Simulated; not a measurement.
# In2Te3 (R-3m): equation of state, part 2 of 2

The steps go on from the part before.

## Step 5: Single point, PBE, 32.06 Å³/atom

Contents of input.yaml:

```yaml
crystal:
  lattice:
    - [2.1740986131, 1.2552164195, 9.7890239315]
    - [-2.1740986131, 1.2552164195, 9.7890239315]
    - [0.0, -2.510432839, 9.7890239315]
  atoms:
    - { symbol: Te, position: [0.0, 0.0, 0.0] }
    - { symbol: Te, position: [0.785514, 0.785514, 0.785514] }
    - { symbol: Te, position: [0.214486, 0.214486, 0.214486] }
    - { symbol: In, position: [0.400708, 0.400708, 0.400708] }
    - { symbol: In, position: [0.599292, 0.599292, 0.599292] }
hamiltonian:
  xc: pbe
  pseudopotentials: { kind: paw }
kpoints:
  mp_grid: { grid: [7, 7, 7] }
scf:
  occupations: { method: fermi_dirac, width: 0.05 }
output:
  forces: true
  stress: true
  eigenvalues: true
```

Potentials or basis: built-in PAW.

The run is started by

```console
> dft run input.yaml --threads 2 --pin off --max-ram 5120MiB --backend cpu --events-out ev --progress --plain --runs-dir out
```

Log:

```text
Warning: RAYON_NUM_THREADS=2 ignored (pool sized by the plan → 2); use --threads N
basis.fft_grid_basis auto: the FFT boxes are laid along the combinations [[1, 0, -1], [0, 1, -1], [0, 0, 1]] of the cell's own vectors, 4.348, 4.348 and 10.106 Å long. The dense box has 30×30×72 points. Along the cell's own vectors, as sized, it would have 72×72×72, 5.76 times as many. Of the 12 symmetry operations that the crystal satisfies within crystal.symmetry.tolerance (time reversal apart; of a slab, those that keep its plane) the dense box along the cell's own vectors carries 12, and the one as laid loses 8 of those. basis.fft_grid_basis: typed keeps the cell's own vectors: state it where this run's energies or levels are differenced outside the engine with another run's, or held beside a run that keeps those vectors.
Engine: dft, aarch64-unknown-linux-gnu
Pseudopotentials: kind: paw
Pseudopotential: Te, paw, valence charge 16, recommended cutoff 420 eV (normal), Te.paw
Pseudopotential: In, paw, valence charge 13, recommended cutoff 420 eV (normal), In.paw
Functional definition: PBE
  parameter kappa = 0.804
  parameter beta = 0.06672455060314922
  exchange = pbe_x(kappa = kappa, mu = beta*pi^2/3)
  correlation = pbe_c(beta = beta)
Crystal: 5 atoms, lattice volume = 160.283 Å³
Basis set: ecut = 420 eV, 3171 PW (Γ), FFT grids on a1−a3, a2−a3, a3, exchange–correlation on 60×60×144 points (8 copies of the dense FFT grid, shifted against one another)
Bands: 45, of which v1, the nominal top of the filled ones, is band 37 counted from 1 (36 counted from 0)
Symmetry: 12 space group operations
Space group: R-3m (ITA 166), of the structure as read, at distance tolerance 5.4e-5 Å
k-points: 44 of 343
Non-local potential: Te, projectors of the file, l = 0: 2, l = 1: 2, l = 2: 2, l = 3: 2
Non-local potential: In, projectors of the file, l = 0: 2, l = 1: 2, l = 2: 2, l = 3: 2
PAW form: soft (Blöchl's): semilocal exchange-correlation on the pseudo side does not see the compensation charge
PAW one-centre angular grid: Te, 590 points (default); XC on 64 Gauss nodes
PAW one-centre angular grid: In, 590 points (default); XC on 64 Gauss nodes
Initial density: superposition of atomic densities (neutral atoms: chi_scale 0, normalization atom), corrected by the library's trained network
Initial wavefunctions: pseudopotential atomic-orbital guess
Functional: x = pbe(κ = 0.804, μ = 0.2195149727645171), c = pbe(β = 0.06672455060314922)
SCF iter   1: F=—  HF=-32136.800649 eV  |F-HF|=—  |Δ(HF+E_count)|=         —  Δρ=1.20e-3  dr2=5.29e-3  ethr=1.77e-3  ⟨swp⟩=6.9  Hψ=7883  notcnv=0  defer=19
preconditioner: auto → LDOS  [metal: Δε(μ)=0.054 eV  Ē_g=12.790 eV  σ=0.050 eV  W_gap=0.25  n_scr=42 (ndim 8)  ℏωp=19.5 eV  f_vac=0.022  D(μ)=1.53/eV (n_scr^D=4)  β→1.0]
SCF iter   2: F=—  HF=-32136.796864 eV  |F-HF|=—  |Δ(HF+E_count)|=   3.78e-3  Δρ=9.61e-4  dr2=1.70e-3  ethr=7.16e-6  ⟨swp⟩=2.0  Hψ=4196  notcnv=0  defer=72
SCF iter   3: F=—  HF=-32136.796195 eV  |F-HF|=—  |Δ(HF+E_count)|=   6.69e-4  Δρ=2.19e-4  dr2=1.49e-4  ethr=2.30e-6  ⟨swp⟩=2.0  Hψ=3307  notcnv=0  defer=72
SCF iter   4: F=—  HF=-32136.796172 eV  |F-HF|=—  |Δ(HF+E_count)|=   2.29e-5  Δρ=7.13e-5  dr2=6.82e-6  ethr=2.01e-7  ⟨swp⟩=2.0  Hψ=3307  notcnv=0  defer=72
SCF iter   5: F=—  HF=-32136.796167 eV  |F-HF|=—  |Δ(HF+E_count)|=   4.38e-6  Δρ=1.48e-5  dr2=2.90e-7  ethr=9.22e-9  ⟨swp⟩=2.0  Hψ=3303  notcnv=0  defer=72
SCF iter   6: F=-32136.796168 eV  HF=-32136.796168 eV  |F-HF|=3.19e-8  |Δ(HF+E_count)|=   2.57e-7  Δρ=4.76e-6  dr2=4.49e-8  ethr=1.35e-10  ⟨swp⟩=11.1  Hψ=10047  notcnv=0
SCF 1 converged in 6 iterations: F = -32136.796168 eV  dr2 = 4.49e-8
SCF converged after 6 iterations
Free energy (F): -32136.796168 eV
Harris-Foulkes:  -32136.796168 eV  (|F-HF|=3.19e-8)
Internal energy: -32136.783945 eV  (E = F + TS)
E sigma→0 (E₀):  -32136.790056 eV
Entropy (-TS):   -0.012223 eV (-2.445 meV/atom)
Fermi energy:    8.224493 eV
--- Per-component energies (eV) ---
  E_band       = -880.886459
  E_kinetic    = 1024.262888
  E_local      = -6270.677254  (includes V_loc(G=0)·N_el)
  E_nonlocal   = -195.602127
  E_hartree    = 3408.985472
  E_xc         = -801.400165
  E_vxc        = -508.300669  (∫ρ·V_xc dr)
  E_paw        = -22298.068891  (= ΣΔE_a)
  E_vpaw       = -1748.545890  (= ΣTr[D̂ρ^β])
  E_aug_tail   = -0.000460  (compensation charges beyond the density's cutoff)
  E_ewald      = -7004.283407
  E_smearing   = -0.012223  (= −TS)
  E_closure    = 0.000000  (closes the sum)
  Σ components = -32136.796168   (vs F -32136.796168, Δ=0.00e0)
--- Forces (eV/Å), atoms counted from 1 ---
  atom   1  Te     0.00000000     0.00000000    -0.00000000
  atom   2  Te     0.00000000    -0.00000000    -0.04013520
  atom   3  Te     0.00000000     0.00000000     0.04013520
  atom   4  In     0.00000000     0.00000000    -0.01696755
  atom   5  In     0.00000000    -0.00000000     0.01696755
  max |Σ_I F_I| component: 2.08e-17 eV/Å
--- Stress (GPa, compression-positive) ---
       -0.212070       0.000000       0.000000
        0.000000      -0.212070       0.000000
        0.000000       0.000000      -0.319643
  P = ⅓ Tr σ = -0.2479 GPa (-2.479 kbar)
--- Band table (eV; the first three rows and the last of 44) ---
  k-point 0: bands = ["-28.1740", "-28.1740", "-28.1676", "-28.1676", "-28.1649", "-28.1118", "-28.1118", "-28.1086", "-28.1078", "-28.1067", "-28.1067", "-28.1056", "-28.1056", "-28.1043", "-28.1043", "-6.2286", "-6.2286", "-6.2213", "-6.2213", "-6.1958", "-6.1935", "-6.1689", "-6.1689", "-6.1639", "-6.1639", "-3.6179", "-2.6984", "-2.6279", "3.2235", "4.0712", "7.3952", "7.3952", "7.4866", "7.4866", "7.8666", "7.8666", "8.1729", "8.4285", "10.4461", "10.6006", "11.4549", "11.4549", "12.1568", "12.9027", "12.9027"]
  k-point 1: bands = ["-28.1740", "-28.1738", "-28.1677", "-28.1676", "-28.1648", "-28.1118", "-28.1117", "-28.1083", "-28.1081", "-28.1066", "-28.1066", "-28.1056", "-28.1054", "-28.1043", "-28.1042", "-6.2523", "-6.2382", "-6.2258", "-6.2184", "-6.1898", "-6.1881", "-6.1702", "-6.1662", "-6.1659", "-6.1611", "-3.4665", "-2.6099", "-2.4648", "3.1987", "4.0591", "6.2184", "6.5159", "6.8713", "6.9114", "7.4505", "7.8225", "8.4030", "9.5117", "9.7173", "11.4069", "11.9999", "12.0695", "12.2740", "12.8818", "13.4841"]
  k-point 2: bands = ["-28.1740", "-28.1732", "-28.1678", "-28.1677", "-28.1645", "-28.1117", "-28.1116", "-28.1088", "-28.1077", "-28.1065", "-28.1065", "-28.1055", "-28.1048", "-28.1043", "-28.1039", "-6.3013", "-6.2733", "-6.2225", "-6.2135", "-6.1862", "-6.1794", "-6.1715", "-6.1640", "-6.1561", "-6.1527", "-3.0515", "-2.3309", "-2.1503", "2.8795", "3.7413", "4.9542", "5.6549", "6.1405", "6.3674", "6.7781", "7.9146", "8.0662", "8.4251", "10.1707", "11.3272", "12.2869", "12.3762", "12.8314", "13.1777", "13.6615"]
  k-point 43: bands = ["-28.1740", "-28.1738", "-28.1677", "-28.1676", "-28.1648", "-28.1118", "-28.1118", "-28.1083", "-28.1081", "-28.1066", "-28.1066", "-28.1056", "-28.1054", "-28.1043", "-28.1042", "-6.2514", "-6.2392", "-6.2256", "-6.2186", "-6.1895", "-6.1884", "-6.1703", "-6.1661", "-6.1659", "-6.1611", "-3.2415", "-3.1575", "-2.0938", "2.7442", "4.6612", "6.0991", "6.6039", "6.9828", "7.1903", "7.2101", "7.6131", "8.0015", "9.4639", "10.1907", "11.1913", "11.8468", "11.9454", "12.6100", "13.1007", "13.3365"]
```

Wall time 6.9 s (2 threads of Arm Neoverse V2, shared host); peak memory 0.56 GiB.

What came out:

```yaml
Free_energy: -32136.7962 eV
Pressure: -0.2 GPa
Largest_force: 0.040 eV/Å
Band_gap_on_the_k_mesh: none (metal or under the smearing width)
```

## Step 6: Single point, PBE, 32.70 Å³/atom (volume scaled by 1.02)

input.yaml: that of step 5 with these lines changed.

```diff
@@ -2,5 +2,5 @@
   lattice:
-    - [2.1740986131, 1.2552164195, 9.7890239315]
-    - [-2.1740986131, 1.2552164195, 9.7890239315]
-    - [0.0, -2.510432839, 9.7890239315]
+    - [2.1884970368, 1.2635293533, 9.8538537939]
+    - [-2.1884970368, 1.2635293533, 9.8538537939]
+    - [0.0, -2.5270587066, 9.8538537939]
   atoms:
```

Potentials or basis: built-in PAW.

The run is started by

```console
> dft run input.yaml --threads 2 --pin off --max-ram 5120MiB --backend cpu --events-out ev --progress --plain --runs-dir out
```

Run time: 7.4 s. Hardware: 2 threads of Arm Neoverse V2, shared host; peak memory 0.56 GiB.

Results (log left out):

| Quantity | Value |
| --- | --- |
| Free energy | -32136.7830 eV |
| Pressure | -1.1 GPa |
| Largest force | 0.134 eV/Å |
| Band gap on the k mesh | none (metal or under the smearing width) |

## Step 7: Single point, PBE, 33.34 Å³/atom (volume scaled by 1.04)

input.yaml: that of step 6 with these lines changed.

```diff
@@ -2,5 +2,5 @@
   lattice:
-    - [2.1884970368, 1.2635293533, 9.8538537939]
-    - [-2.1884970368, 1.2635293533, 9.8538537939]
-    - [0.0, -2.5270587066, 9.8538537939]
+    - [2.2027084547, 1.2717343192, 9.9178416504]
+    - [-2.2027084547, 1.2717343192, 9.9178416504]
+    - [0.0, -2.5434686385, 9.9178416504]
   atoms:
```

The run is started by

```console
> dft run input.yaml --threads 2 --pin off --max-ram 5120MiB --backend cpu --events-out ev --progress --plain --runs-dir out
```

Wall time 7.5 s (2 threads of Arm Neoverse V2, shared host); peak memory 0.56 GiB.

It converged, with:

```yaml
Free_energy: -32136.7545 eV
Pressure: -1.8 GPa
Largest_force: 0.220 eV/Å
Band_gap_on_the_k_mesh: none (metal or under the smearing width)
```

## Step 8: Single point, PBE, 33.98 Å³/atom (volume scaled by 1.06)

input.yaml: that of step 7 with these lines changed.

```diff
@@ -2,5 +2,5 @@
   lattice:
-    - [2.2027084547, 1.2717343192, 9.9178416504]
-    - [-2.2027084547, 1.2717343192, 9.9178416504]
-    - [0.0, -2.5434686385, 9.9178416504]
+    - [2.2167388231, 1.2798347562, 9.9810143196]
+    - [-2.2167388231, 1.2798347562, 9.9810143196]
+    - [0.0, -2.5596695125, 9.9810143196]
   atoms:
@@ -22 +22,5 @@
   eigenvalues: true
+  write_density: true
+  write_potential: true
+  elf: true
+  volumetric_format: npy
```

The run is started by

```console
> dft run input.yaml --threads 2 --pin off --max-ram 5120MiB --backend cpu --events-out ev --progress --plain --runs-dir out
```

It took 11 s on 2 threads of Arm Neoverse V2, shared host; peak memory 0.57 GiB.

Results (log left out):

| Quantity | Value |
| --- | --- |
| Free energy | -32136.7125 eV |
| Pressure | -2.4 GPa |
| Largest force | 0.298 eV/Å |
| Band gap on the k mesh | none (metal or under the smearing width) |

## Step 9: Equation of state, PBE

Potentials or basis: built-in PAW.

This step only gathers the single runs of the series.

Results:

* Equilibrium volume: 31.88 Å³/atom
* Bulk modulus at fixed shape and positions: 44 GPa
* Pressure derivative of the bulk modulus: 5.0

Energy against volume, from the lowest point:
```csv
volume (Å³/atom),energy (meV/atom)
30.133,14.58
30.774,5.50
31.416,0.80
32.057,0.00
32.698,2.64
33.339,8.34
33.980,16.73
```

Caveat: the cell was scaled at fixed shape and fractional positions, which overstates the stiffness of a crystal with free parameters, most of all of layers and chains.
